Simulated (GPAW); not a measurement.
Write an ASE script for GPAW 26.7.0 that does the following.

```
Task                : single point
Functional          : PBE
Potentials or basis : GPAW PAW data sets (gpaw-data 1.2.1)
Cutoff              : 600 eV
Basis               : pw
k mesh              : 8 × 8 × 8
Occupations         : fermi-dirac, width 0.05 eV
Spin                : no spin polarisation
Maxiter             : 150
```

Crystal: CaS (Oldhamite).

```xyz
2
Lattice="0.0000 2.8430 2.8430 2.8430 0.0000 2.8430 2.8430 2.8430 0.0000" Properties=species:S:1:pos:R:3 pbc="T T T"
Ca    0.0000    0.0000    0.0000
S     2.8430    2.8430    2.8430
```

These files were run (other wordings do the same):

run.py

```python
from ase import Atoms
from ase.dft.bandgap import bandgap
from ase.io import write
from ase.units import Bohr, GPa
from gpaw import GPAW, PW
from gpaw.elf import elf_from_dft_calculation

atoms = Atoms(['Ca', 'S'],
              cell=[[0.0, 2.843, 2.843],
                    [2.843, 0.0, 2.843],
                    [2.843, 2.843, 0.0]],
              scaled_positions=[[0.0, 0.0, 0.0],
                                [0.5, 0.5, 0.5]],
              pbc=True)

calc = GPAW(mode=PW(600),
            xc='PBE',
            kpts={'size': (8, 8, 8), 'gamma': True},
            occupations={'name': 'fermi-dirac', 'width': 0.05},
            nbands=16,
            convergence={'density': 1e-05, 'energy': 1e-05},
            maxiter=150,
            txt='gpaw.txt')
atoms.calc = calc
energy = atoms.get_potential_energy()
forces = atoms.get_forces()
stress = atoms.get_stress()
calc.write('gs.gpw')
write('result.traj', atoms)
print(f'Energy: {energy:.6f} eV')
print('Forces (eV/A):')
print(forces.round(4))
print('Stress (GPa):', (stress / GPa).round(3))
print('Fermi level:', round(calc.get_fermi_level(), 4), 'eV')
print(f'Gap: {bandgap(calc)[0]:.4f} eV, direct: {bandgap(calc, direct=True)[0]:.4f} eV')

# fields on the real-space grid
write('density.cube', atoms, data=calc.get_pseudo_density() * Bohr**3)
write('potential.cube', atoms, data=calc.get_electrostatic_potential())
write('elf.cube', atoms, data=elf_from_dft_calculation(calc).data)
```

Potentials or basis: GPAW PAW data sets (gpaw-data 1.2.1), pw.

Command:

```sh
$ OMP_NUM_THREADS=1 python run.py
```

Results of the run:

The pressure is 1.0 GPa and the band gap on the k mesh is 2.37 eV, indirect (least direct gap 3.18 eV).

Run time: 17 s on 1 thread of Arm Neoverse V1, on a shared host, peak memory 0.15 GiB.
